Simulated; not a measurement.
The geometry is COD entry 1006072, unchecked; take it as a test cell.

Li₂CuO₂: DFT, PBE, all-electron LAPW, scalar-relativistic.

```yaml
crystal:
  lattice:
    - [-1.43011, 1.82724, 4.6887]
    - [1.43011, -1.82724, 4.6887]
    - [1.43011, 1.82724, -4.6887]
  atoms:
    - { symbol: Li, position: [0.7869, 0.2869, 0.5] }
    - { symbol: Li, position: [0.2131, 0.7131, 0.5] }
    - { symbol: Cu, position: [0.5, 0.0, 0.5] }
    - { symbol: O, position: [0.3577, 0.3577, 0.0] }
    - { symbol: O, position: [0.6423, 0.6423, 0.0] }
kpoints:
  mp_grid: { grid: [8, 10, 12] }
  band_path:
    path:
      - [0.0, 0.0, 0.0]
      - [0.5, 0.5, -0.5]
      - [0.2732580877, 0.7267419123, -0.2732580877]
      - [-0.2732580877, 0.2732580877, 0.2732580877]
      - [0.0, 0.0, 0.0]
      - [0.2879687504, -0.2879687504, 0.2879687504]
      - [0.7120312496, 0.2879687504, -0.2879687504]
      - [0.5, 0.5, -0.5]
      - [0.0, 0.0, 0.0]
    npoints: 8
scf:
  occupations: { method: fermi_dirac, width: 0.03 }
hamiltonian:
  xc: pbe
  pseudopotentials: { kind: all_electron, lapw: { basis_error: 0.001 } }
output:
  forces: true
  stress: true
  eigenvalues: true
  populations: true
  dos: { projected: true, de: 0.2, e_range: [-14, 8] }
```

Output:

```
Warning: crystal.symmetry: narrowed to the stabiliser of the k-point mesh — unitary ops 8 → 2; excluded 6 operations that carry a point of the 8×10×12 mesh (shift [0, 0, 0]) off the mesh (the run samples exactly the mesh kpoints.mp_grid names, as under crystal.symmetry.detect: false, and its converged state has the mesh's symmetry, not the crystal's; ε∞, the Born charges and the force constants of a linear response (`dielectric:` by the response, `phonons.method: dfpt`) are averaged over those of the crystal's operations that the state keeps within a tolerance, where `mesh_tensors`, `unaveraged_element` or `gamma_mean_max_change_ev_ang2` stands beside them; a row that `dielectric.field_direction` solves alone is averaged likewise, with nothing beside; a Γ-centred mesh of equal divisions is mapped onto itself by every operation and keeps the whole group, as does a half-shifted one under kpoints.further_shifts: images)
Li: projections on atomic orbitals take those of the free atom 1s2 2s1, of charge +0.00 (hamiltonian.pseudopotentials.projection_atoms)
Cu: projections on atomic orbitals take those of the free atom 1s2 2s2 2p6 3s2 3p6 3d10 4s1, of charge +0.00 (hamiltonian.pseudopotentials.projection_atoms)
O: projections on atomic orbitals take those of the free atom 1s2 2s2 2p4, of charge +0.00 (hamiltonian.pseudopotentials.projection_atoms)
LAPW: plane waves up to 10.709 Å⁻¹, error target 1.0e-3 eV per atom; small_component_spin mean_spin; Li in spheres of 1.066 Å, 3 of its electrons in bands, Dirac shells []; O in spheres of 0.878 Å, 8 of its electrons in bands, Dirac shells []; Cu in spheres of 1.078 Å, 19 of its electrons in bands, Dirac shells []
Engine: dft
Pseudopotentials: kind: all_electron
Pseudopotential: Li, LAPW, valence charge 3, Koelling and Harmon's equation, gaussian nucleus
Pseudopotential: Cu, LAPW, valence charge 19, Koelling and Harmon's equation, gaussian nucleus
Pseudopotential: O, LAPW, valence charge 8, Koelling and Harmon's equation, gaussian nucleus
Functional definition: PBE
  parameter kappa = 0.804
  parameter beta = 0.06672455060314922
  exchange = pbe_x(kappa = kappa, mu = beta*pi^2/3)
  correlation = pbe_c(beta = beta)
Crystal: 5 atoms, lattice volume = 49.009 Å³
Basis set: ecut = 436.9332945128789 eV, 993 PW (Γ), FFT grids on a1+a3, a2+a3, a3, exchange–correlation at level 2
Bands: 26, of which v1, the nominal top of the filled ones, is band 21 counted from 1 (20 counted from 0)
Symmetry: 2 space group operations
k-points: 484 of 960
Non-local potential: Li, projectors of the file, none
Non-local potential: Cu, projectors of the file, none
Non-local potential: O, projectors of the file, none
Initial density: superposition of atomic densities (chi_scale 0.1, normalization cell, long waves kept (reshape's long-wave potential 0.13 eV rms))
Initial wavefunctions: plane waves of lowest kinetic energy (no species holds an atomic orbital)
Functional: x = pbe(κ = 0.804, μ = 0.2195149727645171), c = pbe(β = 0.06672455060314922)
iter 1 solved again at ethr=5.43e-2 eV; its pass at ethr=1.00e-1 eV (dr2=2.23e1 eV) is discarded
SCF iter   1: F=—  HF=-49550.680566 eV  |F-HF|=—  |Δ(HF+E_count)|=         —  Δρ=1.68e-1  dr2=2.23e1  ethr=5.43e-2  ⟨swp⟩=2.0  Hψ=82912  notcnv=0
preconditioner: auto → Kerker (q_TF=auto, 2.648 Å⁻¹)  [metal: Δε(μ)=0.001 eV  Ē_g=12.761 eV  σ=0.030 eV  W_gap=0.01  n_scr=14 (ndim 8)  ℏωp=26.5 eV  f_vac=0.000  D(μ)=7.64/eV (n_scr^D=134)]
SCF iter   2: F=—  HF=-49554.102554 eV  |F-HF|=—  |Δ(HF+E_count)|=    3.42e0  Δρ=8.32e-2  dr2=3.07e0  ethr=5.43e-2  ⟨swp⟩=3.0  Hψ=38201  notcnv=0
SCF iter   3: F=—  HF=-49543.099859 eV  |F-HF|=—  |Δ(HF+E_count)|=    1.10e1  Δρ=3.72e-2  dr2=1.67e0  ethr=7.49e-3  ⟨swp⟩=3.0  Hψ=41356  notcnv=0
SCF iter   4: F=—  HF=-49542.689446 eV  |F-HF|=—  |Δ(HF+E_count)|=         —  Δρ=3.26e-2  dr2=1.40e0  ethr=4.07e-3  ⟨swp⟩=2.2  Hψ=37736  notcnv=0
the basis was enlarged: its passes take 1.4 MiB over the memory plan, 2 of 2 planned eigensolver slots
SCF iter   5: F=—  HF=-49542.366293 eV  |F-HF|=—  |Δ(HF+E_count)|=   3.23e-1  Δρ=1.42e-2  dr2=3.17e-1  ethr=3.41e-3  ⟨swp⟩=2.0  Hψ=37720  notcnv=0
SCF iter   6: F=—  HF=-49542.268048 eV  |F-HF|=—  |Δ(HF+E_count)|=   9.82e-2  Δρ=7.64e-3  dr2=5.95e-2  ethr=7.73e-4  ⟨swp⟩=3.0  Hψ=40322  notcnv=0
SCF iter   7: F=—  HF=-49542.255932 eV  |F-HF|=—  |Δ(HF+E_count)|=   1.21e-2  Δρ=3.47e-3  dr2=2.02e-2  ethr=1.45e-4  ⟨swp⟩=2.1  Hψ=38276  notcnv=0
SCF iter   8: F=—  HF=-49542.254173 eV  |F-HF|=—  |Δ(HF+E_count)|=   1.76e-3  Δρ=2.60e-3  dr2=4.06e-3  ethr=4.93e-5  ⟨swp⟩=2.5  Hψ=38530  notcnv=0  defer=1
SCF iter   9: F=—  HF=-49542.253673 eV  |F-HF|=—  |Δ(HF+E_count)|=   4.99e-4  Δρ=1.18e-3  dr2=9.24e-4  ethr=9.90e-6  ⟨swp⟩=2.0  Hψ=36236  notcnv=0
SCF iter  10: F=—  HF=-49542.253520 eV  |F-HF|=—  |Δ(HF+E_count)|=   1.54e-4  Δρ=3.69e-4  dr2=1.02e-4  ethr=2.25e-6  ⟨swp⟩=2.0  Hψ=36234  notcnv=0
iter 11 solved again at ethr=1.04e-8 eV; its pass at ethr=2.49e-7 eV (dr2=4.26e-6 eV) is discarded
SCF iter  11: F=—  HF=-49542.253507 eV  |F-HF|=—  |Δ(HF+E_count)|=   1.26e-5  Δρ=6.71e-5  dr2=4.26e-6  ethr=1.04e-8  ⟨swp⟩=2.0  Hψ=61632  notcnv=0
SCF iter  12: F=—  HF=-49542.253508 eV  |F-HF|=—  |Δ(HF+E_count)|=   7.02e-7  Δρ=2.31e-5  dr2=2.91e-7  ethr=1.04e-8  ⟨swp⟩=2.9  Hψ=36453  notcnv=0
SCF iter  13: F=—  HF=-49542.253508 eV  |F-HF|=—  |Δ(HF+E_count)|=   3.74e-8  Δρ=1.89e-5  dr2=2.72e-7  ethr=7.09e-10  ⟨swp⟩=3.0  Hψ=40062  notcnv=0
SCF iter  14: F=—  HF=-49542.253508 eV  |F-HF|=—  |Δ(HF+E_count)|=   8.12e-8  Δρ=9.81e-6  dr2=7.59e-8  ethr=6.65e-10  ⟨swp⟩=2.0  Hψ=35776  notcnv=0
SCF iter  15: F=-49542.253508 eV  HF=-49542.253508 eV  |F-HF|=2.49e-8  |Δ(HF+E_count)|=   1.62e-8  Δρ=2.82e-6  dr2=7.16e-9  ethr=1.85e-10  ⟨swp⟩=2.6  Hψ=36113  notcnv=0
SCF 1 converged in 15 iterations: F = -49542.253508 eV  dr2 = 7.16e-9
NSCF: frozen V_eff on 65 k-points
SCF converged after 15 iterations
Free energy (F): -49542.253508 eV
Harris-Foulkes:  -49542.253508 eV  (|F-HF|=2.49e-8)
Internal energy: -49542.242244 eV  (E = F + TS)
E sigma→0 (E₀):  -49542.247876 eV
Entropy (-TS):   -0.011264 eV (-2.253 meV/atom)
Fermi energy:    7.201277 eV
--- Per-component energies (eV) ---
  E_band       = -2696.507759
  E_kinetic    = 50308.972584
  E_xc         = -2410.218962
  E_electrostatic = -97440.995866  (all electrons and nuclei)
  E_smearing   = -0.011264  (= −TS)
  E_closure    = 0.000000  (closes the sum)
  E_atoms      = -49517.908722  (free atoms, spherical and without spin; not in F)
  Σ components = -49542.253508   (vs F -49542.253508, Δ=0.00e0)
  Basis errors (estimates in eV, not in F): energy 2.6e-4 per atom: plane waves 2.2e-4 (1.3e-4 summed), levels above the bands 1.1e-150, relativity 8.5e-8, radial functions 4.4e-5, core shells 5.9e-9; eigenvalues (radial functions only) 6.0e-6; not estimated: angular momenta, meshes, grids; target (lapw.basis_error) 1.0e-3; muffin-tin radii Li 1.066 Å, O 0.878 Å, Cu 1.078 Å
--- Forces (eV/Å), atoms counted from 1 ---
  atom   1  Li    -0.00044545     0.00007888     0.22692036
  atom   2  Li     0.00044545    -0.00007888    -0.22692036
  atom   3  Cu     0.00000000     0.00000000     0.00000000
  atom   4  O      0.00025118     0.00076692    -0.08935355
  atom   5  O     -0.00025118    -0.00076692     0.08935355
  max |Σ_I F_I| component: 0.00e0 eV/Å
--- Stress (GPa, compression-positive) ---
        5.898290      -0.001853      -0.014424
       -0.001853       1.779944       0.002548
       -0.014424       0.002548       1.957815
  P = ⅓ Tr σ = 3.2120 GPa (32.120 kbar)
--- Band table (eV; the first three rows and the last of 484) ---
  k-point 0: bands = ["-498.5799", "-498.5799", "-105.5266", "-63.0064", "-62.9989", "-62.6898", "-37.5151", "-37.3606", "-11.5610", "-10.6849", "0.8946", "2.1026", "2.4228", "3.8758", "4.1171", "4.6726", "4.7400", "4.8036", "4.8060", "5.4534", "7.3198", "9.1858", "12.4654", "16.7904", "17.1079", "18.1245"]
  k-point 1: bands = ["-498.5799", "-498.5799", "-105.5266", "-63.0074", "-62.9988", "-62.6898", "-37.5087", "-37.3646", "-11.5160", "-10.6808", "0.9837", "2.0800", "2.4656", "3.6155", "4.0364", "4.3312", "4.5879", "4.9243", "5.0891", "5.4504", "7.3003", "9.4388", "12.7971", "15.9368", "17.9501", "18.0395"]
  k-point 2: bands = ["-498.5799", "-498.5799", "-105.5264", "-63.0103", "-62.9984", "-62.6896", "-37.4913", "-37.3753", "-11.3903", "-10.6704", "1.2356", "2.0295", "2.5968", "3.1566", "3.3046", "4.2124", "4.5010", "5.1424", "5.2478", "5.4029", "7.2916", "9.9492", "13.6228", "15.3336", "17.6427", "17.9372"]
  k-point 483: bands = ["-498.5799", "-498.5799", "-105.5266", "-63.0064", "-62.9989", "-62.6898", "-37.5149", "-37.3607", "-11.3394", "-10.9567", "1.5167", "2.2895", "2.6633", "3.2764", "3.7673", "4.1116", "4.1653", "4.6765", "4.8066", "5.9530", "7.7375", "10.2501", "12.5500", "16.5310", "17.4821", "18.1542"]
--- Löwdin populations: 5 sites ---
  site symbol       q [e]
     0     Li      2.2873
     1     Li      2.2873
     2     Cu     27.9771
     3      O      9.0946
     4      O      9.0946
  spilling = 0.005081 (of n_electrons = 51.000000)
```

populations.tsv:

```
# site	symbol	l	j	q
# orbitals = lowdin
# n_electrons = 51.000000
# spilling = 0.005081
# projection_atom_Li: 1s2 2s1
# projection_atom_Cu: 1s2 2s2 2p6 3s2 3p6 3d10 4s1
# projection_atom_O: 1s2 2s2 2p4
0	Li	0_1S	-	1.973007
0	Li	0_2S	-	0.314276
1	Li	0_1S	-	1.973007
1	Li	0_2S	-	0.314276
2	Cu	0_1S	-	1.999988
2	Cu	0_2S	-	1.999402
2	Cu	0_3S	-	1.984523
2	Cu	0_4S	-	0.579549
2	Cu	1_2P	-	5.999996
2	Cu	1_3P	-	5.998396
2	Cu	2_3D	-	9.415231
3	O	0_1S	-	1.998735
3	O	0_2S	-	1.822740
3	O	1_2P	-	5.273137
4	O	0_1S	-	1.998735
4	O	0_2S	-	1.822740
4	O	1_2P	-	5.273137
```

Timing: the run behind this (5 atoms in its input) took 3.9 min on 2 threads (processor not recorded). The program was a development build.
